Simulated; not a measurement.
Input for the program (plane-wave DFT, PAW):

```yaml
crystal:
  lattice:
    - [1.7667279749, 1.0200208718, 5.2867101241]
    - [-1.7667279749, 1.0200208718, 5.2867101241]
    - [0.0, -2.0400417437, 5.2867101241]
  atoms:
    - { symbol: Zr, position: [0.7578414646, 0.7578414646, 0.7578414646] }
    - { symbol: Zr, position: [0.2421585354, 0.2421585354, 0.2421585354] }
    - { symbol: C, position: [0.0, 0.0, 0.0] }
    - { symbol: "N", position: [0.5, 0.5, 0.5] }
basis:
  ecutwfc: 420
kpoints:
  mp_grid: { grid: [15, 15, 15] }
hamiltonian:
  xc: pbe
scf:
  occupations: { method: gaussian, width: 0.1 }
output:
  forces: true
  stress: true
  eigenvalues: true
```

Run as
```bash
dft run input.yaml --threads 1 --pin off --max-ram 1331MiB --backend cpu --events-out ev --progress --plain --runs-dir out
```

Computed with DFT PBE, scalar-relativistic, plane waves, PAW.

Abridged output:

```
Pseudopotentials: kind: paw
Pseudopotential: Zr, paw, valence charge 12, recommended cutoff 420 eV (normal)
Pseudopotential: C, paw, valence charge 4, recommended cutoff 420 eV (normal)
Pseudopotential: N, paw, valence charge 5, recommended cutoff 420 eV (normal)
Functional definition: PBE
Crystal: 4 atoms, lattice volume = 57.163 Å³
Basis set: ecut = 420 eV, 1091 PW (Γ), FFT grids on a1−a3, a2−a3, a3, exchange–correlation on 48×48×80 points (8 copies of the dense FFT grid, shifted against one another)
Bands: 21, of which v1, the nominal top of the filled ones, is band 17 counted from 1 (16 counted from 0)
Symmetry: 12 space group operations
Space group: R-3m (ITA 166), of the structure as read, at distance tolerance 3.9e-5 Å
k-points: 344 of 3375
Initial density: superposition of atomic densities (neutral atoms: chi_scale 0, normalization atom), corrected by the library's trained network
Initial wavefunctions: pseudopotential atomic-orbital guess
Functional: x = pbe(κ = 0.804, μ = 0.21951497), c = pbe(β = 0.06672455)
SCF iter   1: F=—  HF=-9006.797540 eV  |F-HF|=—  |Δ(HF+E_count)|=         —  Δρ=4.97e-3  dr2=3.62e-2  ethr=1.77e-3  ⟨swp⟩=4.3  Hψ=30192  notcnv=0
SCF iter   2: F=—  HF=-9006.790813 eV  |F-HF|=—  |Δ(HF+E_count)|=   6.73e-3  Δρ=1.97e-3  dr2=4.71e-3  ethr=1.10e-4  ⟨swp⟩=1.0  Hψ=9984  notcnv=0
SCF iter   3: F=—  HF=-9006.790129 eV  |F-HF|=—  |Δ(HF+E_count)|=   6.85e-4  Δρ=1.05e-3  dr2=1.67e-3  ethr=1.43e-5  ⟨swp⟩=1.0  Hψ=7170  notcnv=0
SCF iter   4: F=—  HF=-9006.789716 eV  |F-HF|=—  |Δ(HF+E_count)|=   4.13e-4  Δρ=2.18e-4  dr2=4.31e-5  ethr=5.05e-6  ⟨swp⟩=2.4  Hψ=9926  notcnv=0
SCF iter   5: F=—  HF=-9006.789707 eV  |F-HF|=—  |Δ(HF+E_count)|=   9.07e-6  Δρ=1.39e-4  dr2=1.15e-5  ethr=1.31e-7  ⟨swp⟩=2.0  Hψ=10082  notcnv=0
SCF iter   6: F=—  HF=-9006.789704 eV  |F-HF|=—  |Δ(HF+E_count)|=   2.24e-6  Δρ=3.03e-5  dr2=5.98e-7  ethr=3.47e-8  ⟨swp⟩=2.0  Hψ=9767  notcnv=0
SCF iter   7: F=-9006.789704 eV  HF=-9006.789704 eV  |F-HF|=2.93e-8  |Δ(HF+E_count)|=   4.54e-8  Δρ=1.06e-5  dr2=8.64e-8  ethr=3.03e-10  ⟨swp⟩=5.2  Hψ=26040  notcnv=0
SCF 1 converged in 7 iterations: F = -9006.789704 eV  dr2 = 8.64e-8
SCF converged after 7 iterations
Free energy (F): -9006.789704 eV
Harris-Foulkes:  -9006.789704 eV  (|F-HF|=2.93e-8)
Internal energy: -9006.782483 eV  (E = F + TS)
E sigma→0 (E₀):  -9006.786094 eV
Entropy (-TS):   -0.007221 eV (-1.805 meV/atom)
Fermi energy:    14.010349 eV
--- Per-component energies (eV) ---
  E_band       = -153.861494
  E_kinetic    = 873.290278
  E_local      = -1408.573437  (includes V_loc(G=0)·N_el)
  E_nonlocal   = 226.841120
  E_hartree    = 426.673117
  E_xc         = -430.279189
  E_vxc        = -516.242872  (∫ρ·V_xc dr)
  E_paw        = -6131.399098  (= ΣΔE_a)
  E_vpaw       = -182.523789  (= ΣTr[D̂ρ^β])
  E_aug_tail   = 0.000144  (compensation charges beyond the density's cutoff)
  E_ewald      = -2563.335417
  E_smearing   = -0.007221  (= −TS)
--- Forces (eV/Å), atoms counted from 1 ---
  atom   1  Zr     0.00000000     0.00000000    -3.09553882
  atom   2  Zr     0.00000000     0.00000000     3.09553882
  atom   3  C      0.00000000     0.00000000     0.00000000
  atom   4  N      0.00000000     0.00000000     0.00000000
--- Stress (GPa, compression-positive) ---
      -27.666651       0.000000       0.000000
        0.000000     -27.666651       0.000000
        0.000000       0.000000      -9.991191
  P = ⅓ Tr σ = -21.7748 GPa (-217.748 kbar)
--- Band table (eV; the first three rows and the last of 344) ---
  k-point 0: bands = ["-35.4027", "-35.2879", "-13.8296", "-13.2608", "-13.2608", "-13.1373", "-13.1373", "-13.0710", "-0.7431", "4.3834", "7.9906", "9.1834", "9.1834", "13.5702", "13.7222", "13.7222", "13.7588", "13.7588", "15.0732", "15.9632", "15.9632"]
  k-point 1: bands = ["-35.4002", "-35.2878", "-13.8205", "-13.2783", "-13.2651", "-13.1536", "-13.1399", "-13.0734", "-0.7161", "4.3627", "8.0769", "9.2133", "9.2451", "13.1141", "13.2076", "13.2745", "14.1077", "14.2607", "15.2058", "16.0530", "16.4010"]
  k-point 2: bands = ["-35.3930", "-35.2876", "-13.7944", "-13.3264", "-13.2772", "-13.1983", "-13.1473", "-13.0825", "-0.6451", "4.3291", "8.3045", "9.2951", "9.3860", "12.3097", "12.6580", "12.8886", "14.2438", "14.8040", "15.5259", "16.3044", "16.5345"]
  k-point 343: bands = ["-35.3809", "-35.3075", "-13.6407", "-13.3211", "-13.2489", "-13.2229", "-13.1621", "-13.1568", "-0.5843", "4.0388", "9.3385", "9.4860", "9.5999", "11.3805", "12.2019", "12.3482", "14.3282", "14.6498", "15.0967", "15.5356", "16.1773"]
```

Self-consistency was reached.

Spin polarisation was left out, and a magnetic state may lie lower.

Timing: the PBE single point behind this (4 atoms in its input) took 38 s (wall time) on one thread (processor not recorded). The program was a development build.
